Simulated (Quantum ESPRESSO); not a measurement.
# Te2W (P6_3/mmc) in Quantum ESPRESSO: reference runs

How does Te2W come out in PBE? The cell is run as given and disturbed.

Program: Quantum ESPRESSO 7.5. These are calculated values, not measurements. Logs are shortened: lines on timing, memory, paths and dates and some standing lists are left out, and cuts for length are marked.

### Step 1. Starting point

It takes space group P6_3/mmc (No. 194, hexagonal). Conventional cell: a = 3.562 Å, b = 3.562 Å, c = 14.847 Å, α = 90.00°, β = 90.00°, γ = 120.00°. W (site symmetry -6m2) has 6 Te at 2.73 Å as nearest neighbours. Te (site symmetry 3m) has 3 W at 2.73 Å as nearest neighbours.

Measurements of this composition are mostly on another form, of space group No. 31.

### Step 2. Single point, PBE

pw.in reads:

```
&CONTROL
  calculation = 'scf'
  prefix = 'pwscf'
  outdir = './tmp'
  pseudo_dir = './pseudo'
  tprnfor = .true.
  tstress = .true.
  disk_io = 'nowf'
/
&SYSTEM
  ibrav = 0
  nat = 6
  ntyp = 2
  ecutwfc = 55
  ecutrho = 440
  nbnd = 36
  occupations = 'smearing'
  smearing = 'fd'
  degauss = 0.00367493
/
&ELECTRONS
  conv_thr = 1.2d-09
  electron_maxstep = 120
  mixing_beta = 0.5
/
ATOMIC_SPECIES
W    183.8400 W_pbe_v1.2.uspp.F.UPF
Te   127.6000 Te_pbe_v1.uspp.F.UPF
CELL_PARAMETERS angstrom
   3.5615466478    0.0000000000    0.0000000000
  -1.7807733239    3.0843898738    0.0000000000
   0.0000000000    0.0000000000   14.8472257000
ATOMIC_POSITIONS crystal
W      0.6666666667    0.3333333333    0.7500000000
W      0.3333333333    0.6666666667    0.2500000000
Te     0.3333333333    0.6666666667    0.6291849000
Te     0.6666666667    0.3333333333    0.3708151000
Te     0.6666666667    0.3333333333    0.1291849000
Te     0.3333333333    0.6666666667    0.8708151000
K_POINTS automatic
9 9 2 0 0 0
```

Potentials or basis: SSSP 1.3 efficiency PBE.

The run is started by

```bash
> OMP_NUM_THREADS=1 pw.x -in pw.in > pw.out
```

pw.out:

```text
This program is part of the open-source Quantum ESPRESSO suite
     for quantum simulation of materials; please cite
[... 9 lines left out ...]
     --------------------
     sticks:   dense  smooth     PW     G-vecs:    dense   smooth      PW
     Sum        1369     685    199               171715    60637    9689

     Using Slab Decomposition

     bravais-lattice index     =            0
     lattice parameter (alat)  =       6.7303  a.u.
     unit-cell volume          =    1100.6515 (a.u.)^3
     number of atoms/cell      =            6
     number of atomic types    =            2
     number of electrons       =        52.00
     number of Kohn-Sham states=           36
     kinetic-energy cutoff     =      55.0000  Ry
     charge density cutoff     =     440.0000  Ry
     scf convergence threshold =      1.2E-09
     mixing beta               =       0.5000
     number of iterations used =            8  plain     mixing
     Exchange-correlation= SLA  PW   PBE  PBE
                           (   1   4   3   4   0   0   0)

     celldm(1)=   6.730348  celldm(2)=   0.000000  celldm(3)=   0.000000
     celldm(4)=   0.000000  celldm(5)=   0.000000  celldm(6)=   0.000000

     crystal axes: (cart. coord. in units of alat)
               a(1) = (   1.000000   0.000000   0.000000 )
               a(2) = (  -0.500000   0.866025   0.000000 )
               a(3) = (   0.000000   0.000000   4.168758 )

     reciprocal axes: (cart. coord. in units 2 pi/alat)
               b(1) = (  1.000000  0.577350 -0.000000 )
               b(2) = (  0.000000  1.154701  0.000000 )
               b(3) = (  0.000000 -0.000000  0.239880 )

     PseudoPot. # 1 for W  read from file:
     W_pbe_v1.2.uspp.F.UPF
     Pseudo is Ultrasoft + core correction, Zval = 14.0
     Generated by new atomic code, or converted to UPF format
     Using radial grid of  923 points,  8 beta functions with:
                l(1) =   0
                l(2) =   0
                l(3) =   0
                l(4) =   1
                l(5) =   1
                l(6) =   2
                l(7) =   2
                l(8) =   3
     Q(r) pseudized with  6 coefficients,  rinner =    1.350   1.350   1.350
                                                       1.350   1.350   1.350
                                                       1.350

     PseudoPot. # 2 for Te read from file:
     Te_pbe_v1.uspp.F.UPF
     Pseudo is Ultrasoft + core correction, Zval =  6.0
     Generated by new atomic code, or converted to UPF format
     Using radial grid of  891 points,  5 beta functions with:
                l(1) =   0
                l(2) =   0
                l(3) =   1
                l(4) =   1
                l(5) =   2
     Q(r) pseudized with  6 coefficients,  rinner =    1.800   1.800   1.800
                                                       1.800   1.800

     atomic species   valence    mass     pseudopotential
     W                14.00   183.84000     W ( 1.00)
     Te                6.00   127.60000     Te( 1.00)

     24 Sym. Ops., with inversion, found (12 have fractional translation)

   Cartesian axes

     site n.     atom                  positions (alat units)
         1        W      tau(   1) = (   0.5000000   0.2886751   3.1265684  )
         2        W      tau(   2) = (  -0.0000000   0.5773503   1.0421895  )
         3        Te     tau(   3) = (  -0.0000000   0.5773503   2.6229195  )
         4        Te     tau(   4) = (   0.5000000   0.2886751   1.5458384  )
         5        Te     tau(   5) = (   0.5000000   0.2886751   0.5385406  )
         6        Te     tau(   6) = (  -0.0000000   0.5773503   3.6302173  )

     number of k points=    24  Fermi-Dirac smearing, width (Ry)=  0.0037
                       cart. coord. in units 2pi/alat
        k(    1) = (   0.0000000   0.0000000   0.0000000), wk =   0.0123457
        k(    2) = (   0.0000000   0.0000000  -0.1199398), wk =   0.0123457
        k(    3) = (   0.0000000   0.1283001   0.0000000), wk =   0.0740741
        k(    4) = (   0.0000000   0.1283001  -0.1199398), wk =   0.0740741
        k(    5) = (   0.0000000   0.2566001   0.0000000), wk =   0.0740741
        k(    6) = (   0.0000000   0.2566001  -0.1199398), wk =   0.0740741
[... 16 lines left out ...]
        k(   23) = (   0.3333333   0.5773503   0.0000000), wk =   0.0246914
        k(   24) = (   0.3333333   0.5773503  -0.1199398), wk =   0.0246914

     Dense  grid:   171715 G-vectors     FFT dimensions: (  45,  45, 192)

     Smooth grid:    60637 G-vectors     FFT dimensions: (  32,  32, 144)

     Initial potential from superposition of free atoms

     starting charge      51.7985, renormalised to      52.0000

     negative rho (up, down):  1.280E-01 0.000E+00
     Starting wfcs are   42 randomized atomic wfcs

     Self-consistent Calculation

     iteration #  1     ecut=    55.00 Ry     beta= 0.50
     Davidson diagonalization with overlap
     ethr =  1.00E-02,  avg # of iterations =  2.8

     Threshold (ethr) on eigenvalues was too large:
     Diagonalizing with lowered threshold

     Davidson diagonalization with overlap
     ethr =  4.77E-04,  avg # of iterations =  1.7

     negative rho (up, down):  1.325E-01 0.000E+00

     total energy              =    -424.19623115 Ry
     estimated scf accuracy    <       0.26263306 Ry

     iteration #  2     ecut=    55.00 Ry     beta= 0.50
     Davidson diagonalization with overlap
     ethr =  5.05E-04,  avg # of iterations =  2.8

     negative rho (up, down):  1.327E-01 0.000E+00

     total energy              =    -424.16499410 Ry
     estimated scf accuracy    <       0.92984981 Ry

     iteration #  3     ecut=    55.00 Ry     beta= 0.50
     Davidson diagonalization with overlap
     ethr =  5.05E-04,  avg # of iterations =  2.1

     negative rho (up, down):  1.355E-01 0.000E+00

     total energy              =    -424.29293080 Ry
     estimated scf accuracy    <       0.01900289 Ry

     iteration #  4     ecut=    55.00 Ry     beta= 0.50
     Davidson diagonalization with overlap
     ethr =  3.65E-05,  avg # of iterations =  2.0
[... 37 lines left out ...]
     negative rho (up, down):  1.365E-01 0.000E+00

     total energy              =    -424.29489145 Ry
     estimated scf accuracy    <       0.00000007 Ry

     iteration #  9     ecut=    55.00 Ry     beta= 0.50
     Davidson diagonalization with overlap
     ethr =  1.29E-10,  avg # of iterations =  2.0

     negative rho (up, down):  1.365E-01 0.000E+00

     total energy              =    -424.29489146 Ry
     estimated scf accuracy    <          3.0E-09 Ry

     iteration # 10     ecut=    55.00 Ry     beta= 0.50
     Davidson diagonalization with overlap
     ethr =  5.72E-12,  avg # of iterations =  4.2

     negative rho (up, down):  1.365E-01 0.000E+00

     End of self-consistent calculation

          k = 0.0000 0.0000 0.0000 (  7513 PWs)   bands (ev):

   -64.8104 -64.8104 -29.0151 -29.0151 -28.9832 -28.9832 -28.9832 -28.9832
    -3.9424  -3.8280  -2.7771  -2.5627   3.1955   3.9146   6.4369   7.2722
     7.2722   7.2778   7.2778   8.2022   8.2022   8.2200   8.2200   8.2806
     8.4041   9.1947  12.1856  12.1856  12.2265  12.2265  12.4232  12.4232
    12.5440  12.5440  13.8560  14.6969

          k = 0.0000 0.0000-0.1199 (  7530 PWs)   bands (ev):

   -64.8104 -64.8104 -29.0151 -29.0151 -28.9832 -28.9832 -28.9832 -28.9832
    -3.8895  -3.8895  -2.6667  -2.6667   3.5087   3.5087   7.1718   7.1718
     7.2750   7.2750   7.2750   7.2750   8.2111   8.2111   8.2111   8.2111
     9.0233   9.0233  12.2007  12.2007  12.2007  12.2007  12.4887  12.4887
    12.4887  12.4887  14.3341  14.3341

          k = 0.0000 0.1283 0.0000 (  7521 PWs)   bands (ev):

   -64.8100 -64.8100 -29.0129 -29.0129 -28.9945 -28.9945 -28.9859 -28.9859
    -3.7666  -3.6525  -2.6609  -2.4540   3.3974   4.1138   6.3276   6.8003
     6.8160   7.4126   7.4233   7.4538   7.9483   7.9713   8.0926   8.4338
     8.6697   9.0353  11.6073  11.7122  11.7581  11.8392  12.0764  12.2255
    12.3716  12.4700  14.5511  15.4368

          k = 0.0000 0.1283-0.1199 (  7548 PWs)   bands (ev):

   -64.8100 -64.8100 -29.0129 -29.0129 -28.9945 -28.9945 -28.9859 -28.9859
    -3.7139  -3.7139  -2.5540  -2.5540   3.7060   3.7060   6.8046   6.8046
     6.9497   6.9497   7.4179   7.4179   7.9598   7.9598   8.1428   8.1428
     8.9494   8.9494  11.6878  11.6878  11.7957  11.7957  12.1370  12.1370
    12.4347  12.4347  15.0212  15.0212
[... 139 lines left out ...]
   -64.8071 -64.8071 -29.0650 -29.0650 -29.0284 -29.0284 -28.9949 -28.9949
    -1.6657  -1.6657  -1.3028  -1.3028   3.8363   3.8363   4.5246   4.5246
     5.5484   5.5484   5.9787   5.9787   6.2642   6.2642   7.4035   7.4035
     8.9039   8.9039  10.6274  10.6274  11.2888  11.2888  11.6180  11.6180
    13.0088  13.0088  13.7355  13.7355

          k = 0.3333 0.5774 0.0000 (  7620 PWs)   bands (ev):

   -64.8069 -64.8069 -29.0559 -29.0559 -29.0444 -29.0444 -28.9938 -28.9938
    -1.4844  -1.4844  -1.1941  -1.1941   4.1197   4.1197   4.3548   4.4584
     4.9963   5.1357   5.9182   5.9182   5.9280   5.9280   7.3352   7.3352
     9.1175   9.2677  10.2129  10.2129  10.8782  11.6279  11.8948  11.8948
    13.5738  13.5738  13.5847  13.5850

          k = 0.3333 0.5774-0.1199 (  7632 PWs)   bands (ev):

   -64.8069 -64.8069 -29.0559 -29.0559 -29.0444 -29.0444 -28.9938 -28.9938
    -1.4844  -1.4844  -1.1941  -1.1941   4.1238   4.1238   4.4014   4.4014
     5.0711   5.0711   5.7230   5.7230   6.1629   6.1629   7.2820   7.2820
     9.1844   9.1844  10.2130  10.2130  11.2110  11.2110  11.9800  11.9800
    13.0512  13.0512  14.2430  14.2440

     the Fermi energy is     9.7141 ev

!    total energy              =    -424.29489147 Ry
     estimated scf accuracy    <          1.1E-09 Ry
     smearing contrib. (-TS)   =      -0.00000043 Ry
     internal energy E=F+TS    =    -424.29489103 Ry

     The total energy is F=E-TS. E is the sum of the following terms:
     one-electron contribution =    -215.03558145 Ry
     hartree contribution      =     125.03260697 Ry
     xc contribution           =    -140.37737300 Ry
     ewald contribution        =    -193.91454356 Ry

     convergence has been achieved in  10 iterations

     negative rho (up, down):  1.365E-01 0.000E+00

     Forces acting on atoms (cartesian axes, Ry/au):

     atom    1 type  1   force =     0.00000000   -0.00000000   -0.00000000
     atom    2 type  1   force =    -0.00000000   -0.00000000    0.00000000
     atom    3 type  2   force =     0.00000000    0.00000000   -0.01589761
     atom    4 type  2   force =     0.00000000    0.00000000    0.01589761
     atom    5 type  2   force =    -0.00000000    0.00000000   -0.01589761
     atom    6 type  2   force =     0.00000000   -0.00000000    0.01589761

     Total force =     0.031795     Total SCF correction =     0.000080

     Computing stress (Cartesian axis) and pressure

     negative rho (up, down):  1.365E-01 0.000E+00
          total   stress  (Ry/bohr**3)                   (kbar)     P=       21.18
   0.00011071  -0.00000000   0.00000000           16.29       -0.00        0.00
   0.00000000   0.00011071   0.00000000            0.00       16.29        0.00
   0.00000000   0.00000000   0.00021057            0.00        0.00       30.98

=------------------------------------------------------------------------------=
   JOB DONE.
=------------------------------------------------------------------------------=
```

Run time: 3.1 min. Hardware: 1 thread of Arm Neoverse V1, shared host; peak memory 1.3 GiB.

What came out:

```
Free energy            : -5772.8261 eV
Pressure               : 2.1 GPa
Largest force          : 0.409 eV/Å
Band gap on the k mesh : 0.95 eV, direct
```

Forces in eV/Å, atoms in the order of the input:
```
W    0.000  0.000  0.000
W    0.000  0.000  0.000
Te   0.000  0.000 -0.409
Te   0.000  0.000  0.409
Te   0.000  0.000 -0.409
Te   0.000  0.000  0.409
```

Stress tensor (GPa, compression positive):
```
1.63 0.00 0.00
0.00 1.63 0.00
0.00 0.00 3.10
```

Caveat: spin-orbit coupling is left out, which moves the levels of the heavy elements; an odd mesh through Γ misses points on the zone boundary, where band edges often lie; this functional lacks dispersion, which binds the layers, so the pressure and a relaxed spacing across them are unreliable. As with any semilocal functional, this PBE gap is likely too small.

### Step 3. Single point, PBE (atoms moved at random, drawn with an rms of 0.05 Å)

pw.in, as its differences from that of step 2:

```diff
@@ -33,8 +33,8 @@
 ATOMIC_POSITIONS crystal
-W      0.6666666667    0.3333333333    0.7500000000
-W      0.3333333333    0.6666666667    0.2500000000
-Te     0.3333333333    0.6666666667    0.6291849000
-Te     0.6666666667    0.3333333333    0.3708151000
-Te     0.6666666667    0.3333333333    0.1291849000
-Te     0.3333333333    0.6666666667    0.8708151000
+W      0.6665180000    0.3387670000    0.7507170000
+W      0.3290710000    0.6797440000    0.2513120000
+Te     0.3402330000    0.6670370000    0.6251520000
+Te     0.6450050000    0.3248940000    0.3697520000
+Te     0.6672170000    0.3595940000    0.1325890000
+Te     0.3451450000    0.6750510000    0.8743830000
 K_POINTS automatic
```

Potentials or basis: SSSP 1.3 efficiency PBE.

The run is started by

```bash
> OMP_NUM_THREADS=1 pw.x -in pw.in > pw.out
```

pw.out:

```text
This program is part of the open-source Quantum ESPRESSO suite
     for quantum simulation of materials; please cite
[... 6 lines left out ...]
     --------------------
     sticks:   dense  smooth     PW     G-vecs:    dense   smooth      PW
     Sum        1369     685    199               171715    60637    9689

     Using Slab Decomposition

     bravais-lattice index     =            0
     lattice parameter (alat)  =       6.7303  a.u.
     unit-cell volume          =    1100.6515 (a.u.)^3
     number of atoms/cell      =            6
     number of atomic types    =            2
     number of electrons       =        52.00
     number of Kohn-Sham states=           36
     kinetic-energy cutoff     =      55.0000  Ry
     charge density cutoff     =     440.0000  Ry
     scf convergence threshold =      1.2E-09
     mixing beta               =       0.5000
     number of iterations used =            8  plain     mixing
     Exchange-correlation= SLA  PW   PBE  PBE
[... 945 lines left out ...]
    12.9369  12.9754  13.7112  13.7815

     the Fermi energy is     9.6859 ev

!    total energy              =    -424.28881519 Ry
     estimated scf accuracy    <          2.2E-10 Ry
     smearing contrib. (-TS)   =      -0.00000147 Ry
     internal energy E=F+TS    =    -424.28881372 Ry

     The total energy is F=E-TS. E is the sum of the following terms:
     one-electron contribution =    -213.09451343 Ry
     hartree contribution      =     124.06138267 Ry
     xc contribution           =    -140.34895758 Ry
     ewald contribution        =    -194.90672538 Ry

     convergence has been achieved in  14 iterations

     negative rho (up, down):  1.368E-01 0.000E+00

     Forces acting on atoms (cartesian axes, Ry/au):

     atom    1 type  1   force =     0.01853595   -0.00164346   -0.01116568
     atom    2 type  1   force =    -0.00901048   -0.00998663   -0.00331707
     atom    3 type  2   force =    -0.00893218    0.00368311    0.02024725
     atom    4 type  2   force =     0.00681441    0.02132174    0.03929735
     atom    5 type  2   force =     0.00252181   -0.01143469   -0.03610059
     atom    6 type  2   force =    -0.00992949   -0.00194007   -0.00896125

     Total force =     0.069531     Total SCF correction =     0.000028

     Computing stress (Cartesian axis) and pressure

     negative rho (up, down):  1.368E-01 0.000E+00
          total   stress  (Ry/bohr**3)                   (kbar)     P=       16.11
   0.00008071  -0.00002555   0.00000979           11.87       -3.76        1.44
  -0.00002555   0.00009656   0.00007910           -3.76       14.20       11.64
   0.00000979   0.00007910   0.00015119            1.44       11.64       22.24

=------------------------------------------------------------------------------=
   JOB DONE.
=------------------------------------------------------------------------------=
```

Run time: 10 min. Hardware: 1 thread of Arm Neoverse V1, shared host; peak memory 1.5 GiB.

Results:

```yaml
Free_energy: -5772.7434 eV
Pressure: 1.6 GPa
Largest_force: 1.163 eV/Å
Band_gap_on_the_k_mesh: 0.76 eV, direct
```

Forces in eV/Å, atoms in the order of the input:
```
W    0.477 -0.042 -0.287
W   -0.232 -0.257 -0.085
Te  -0.230  0.095  0.521
Te   0.175  0.548  1.010
Te   0.065 -0.294 -0.928
Te  -0.255 -0.050 -0.230
```

Levels at points of the mesh, in eV from the valence-band top:
| k point | band 22 | band 23 | band 24 | band 25 | band 26 | band 27 | band 28 | band 29 | band 30 | band 31 |
| --- | --- | --- | --- | --- | --- | --- | --- | --- | --- | --- |
| (0.00, 0.00, 0.00) | -1.05 | -0.97 | -0.91 | -0.78 | -0.13 | 2.76 | 2.79 | 2.91 | 2.99 | 3.06 |
| (0.00, 0.00, -0.50) | -1.19 | -0.99 | -0.78 | -0.32 | -0.27 | 2.77 | 2.78 | 2.91 | 2.99 | 3.07 |

Caveat: spin-orbit coupling is left out, which moves the levels of the heavy elements; an odd mesh through Γ misses points on the zone boundary, where band edges often lie.
